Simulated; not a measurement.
**Sb: frozen-core PAW against all-electron methods**

```xyz
2
Lattice="2.1402 1.2356 3.7650 -2.1402 1.2356 3.7650 0.0000 -2.4712 3.7650" Properties=species:S:1:pos:R:3 pbc="T T T"
Sb    0.0000    0.0000    3.0299
Sb    0.0000    0.0000    8.2649
```

Atom numbers follow the list: Sb1, Sb2.

Conventional cell: a = 4.280 Å, b = 4.280 Å, c = 11.295 Å, α = 90.00°, β = 90.00°, γ = 120.00°. Around Sb (atom 1) lie 3 Sb at 2.88 Å.

The cell is the one relaxed in the Materials Project (mp-104), not relaxed further here; entries there can be hypothetical. The listed cell was then made from it by scaling, straining or moving an atom.

Spin–orbit coupling is left out, though it moves levels of the heavy atoms by tenths of an eV or more.

Levels of theory: DFT, r2SCAN, PAW with the program's default frozen-core files, scalar-relativistic; DFT, r2SCAN, all-electron PAW with datasets made for the crystal, scalar-relativistic; DFT, r2SCAN, all-electron LAPW, scalar-relativistic.

For PAW: a Γ-centred 11×11×11 k mesh, Fermi–Dirac smearing of 0.05 eV, cutoff 500 eV, no spin polarisation; the PAW files were made with PBE, and the program remakes their frozen cores for this functional. The crystal-made all-electron datasets (AE datasets) take a cutoff of 240 eV at this cell. LAPW targets a basis error of 0.5 meV/atom. The runs share mesh, smearing and spin set-up. Plane-wave (PAW) pressures include the program's estimate of the Pulay term.

Stress and pressure are positive in compression.

The change that made this cell: volume scaled by 0.95.

No spin–orbit coupling: at heavy atoms the gradients can be off by tens of per cent for that reason.

In a metal, gradients converge slowly with the k mesh: the values move by tens of per cent from one mesh to another, at times in sign, so only the comparison on one mesh counts.

```csv
quantity,PAW,AE datasets,LAPW
pressure (GPa),3.09,3.10,3.10
stress xx (GPa),3.21,3.21,3.21
stress zz (GPa),2.86,2.86,2.86
"force on Sb1, z (eV/Å)",-0.303,-0.299,-0.299
field gradient Vzz at Sb1 (10²¹ V/m²),-6.87,-7.12,–
```

PAW's pressure differs from the LAPW value by about 0.01 GPa or less.

Cost: 3 timed runs behind this (inputs of 2 atoms) took 11 to 26 s of wall time each, on one thread (processor not recorded). The program was a development build.
